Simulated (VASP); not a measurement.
SnSeS: Born charges and dielectric tensor with LDA

The system is SnSeS.

```
Sn Se S
1.0
     3.76020    0.00000    0.00000
    -1.88010    3.25643    0.00000
     0.00000    0.00000    6.36403
Sn Se S
1 1 1
Direct
  0.33333 0.66667 0.00765
  0.00000 0.00000 0.75771
  0.66667 0.33333 0.23464
```

The cell comes from a database or a generator and needn't be the stable form of this composition.

```json
{
 "Program": "VASP 6.6.1",
 "Task": "Born charges and dielectric tensor",
 "Functional": "LDA",
 "Potentials or basis": "VASP PAW LDA potentials, release 64 (Sn_d, Se, S)",
 "Cutoff": "520 eV",
 "k mesh": "8 × 8 × 4",
 "Occupations": "gaussian, width 0.02 eV",
 "Spin": "no spin polarisation",
 "Ladder": "free",
 "Further INCAR settings": "ALGO = Normal; EDIFF = 1e-08; IBRION = 8"
}
```

- Band gap on the k mesh: 0.86 eV, indirect (least direct gap 1.21 eV)
- Electronic dielectric tensor (diagonal): 10.41, 10.41, 6.17
- Born charges (mean of the diagonal): Sn +3.84; Se -1.91; S -1.93 e
- Highest phonon frequency at Γ, LO-TO splitting left out: 305 cm⁻¹

Levels at points of the mesh, in eV from the valence-band top:
```tsv
k point	band 11	band 12	band 13	band 14	band 15	band 16
(0.00, 0.00, 0.00)	-0.31	-0.05	-0.05	1.16	3.13	4.78
(0.50, 0.00, 0.00)	-2.55	-0.98	-0.31	1.11	3.93	5.64
(0.00, 0.00, 0.50)	-0.94	0.00	0.00	2.23	3.15	4.63
(0.50, 0.00, 0.50)	-2.03	-0.74	-0.52	0.86	4.24	5.02
```

Phonon frequencies in cm⁻¹ (negative: imaginary):
```csv
q point,frequencies
"(0.000, 0.000, 0.000)",0 0 0 135 135 179 179 214 305
```

Electronic dielectric tensor:
```
10.41  0.00  0.00
 0.00 10.41  0.00
 0.00  0.00  6.17
```

Born effective charge tensors (e):
atom 1, Sn
```
4.99 0.00 0.00
0.00 4.99 0.00
0.00 0.00 1.54
```
atom 2, Se
```
-2.54  0.00  0.00
 0.00 -2.54  0.00
 0.00  0.00 -0.66
```
atom 3, S
```
-2.45  0.00  0.00
 0.00 -2.45  0.00
 0.00  0.00 -0.88
```

It took 3.5 min on 4 MPI ranks on Intel(R) Xeon(R) 6975P-C (Granite Rapids) (shared host), peak memory 0.63 GiB a rank.

Caveat: spin-orbit coupling is left out, which moves the levels of the heavy elements. A k mesh can miss the band edges.
